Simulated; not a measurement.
# AlGa₃N₄: a faulty run and its cure

The input below was meant for crystalline AlGa₃N₄, with PBE, plane waves and PAW.

```yaml
crystal:
  lattice:
    - [4.47168536, 0.0, 0.0]
    - [0.0, 4.47168536, 0.0]
    - [0.0, 0.0, 4.47168536]
  atoms:
    - { symbol: Al, position: [0.0, 0.0, 0.0] }
    - { symbol: Ga, position: [0.5, 0.5, 0.0] }
    - { symbol: Ga, position: [0.5, 0.0, 0.5] }
    - { symbol: Ga, position: [0.0, 0.5, 0.5] }
    - { symbol: "N", position: [0.75571442, 0.75571442, 0.24428558] }
    - { symbol: "N", position: [0.75571442, 0.24428558, 0.75571442] }
    - { symbol: "N", position: [0.24428558, 0.75571442, 0.75571442] }
basis:
  ecutwfc: 420
kpoints:
  mp_grid: { grid: [6, 6, 6] }
hamiltonian:
  xc: pbe
scf:
  occupations: { method: fixed }
output:
  forces: true
  stress: true
  eigenvalues: true
```

Command:

```bash
dft run input.yaml --threads 2 --pin off --max-ram 5120MiB --backend cpu --events-out ev --progress --plain --runs-dir out
```

The program printed:

```text
Error: inconsistent input (scf.occupations.method, magnetization): a σ = 0 step fill (method: fixed, or a smearing width below the step floor) cannot realise an odd electron count (57) without a locked total moment — the per-k integer fill puts the same N_el/2 bands in each spin channel …
```

Question: Why did this happen?

Answer: The fault is an atom left out of the cell, with fixed occupations. The atom list is one short of the formula. What is left is another system, which needn't have the even electron count and the gap that fixed occupations assume. The cure is the whole cell.

With the mended input the run converges and gives a gap on the mesh of 2.33 eV, a pressure of 4.99 GPa.

The mended run took 4.6 s on 2 threads of Intel(R) Xeon(R) Processor @ 2.70GHz (shared host), peak memory 0.38 GiB.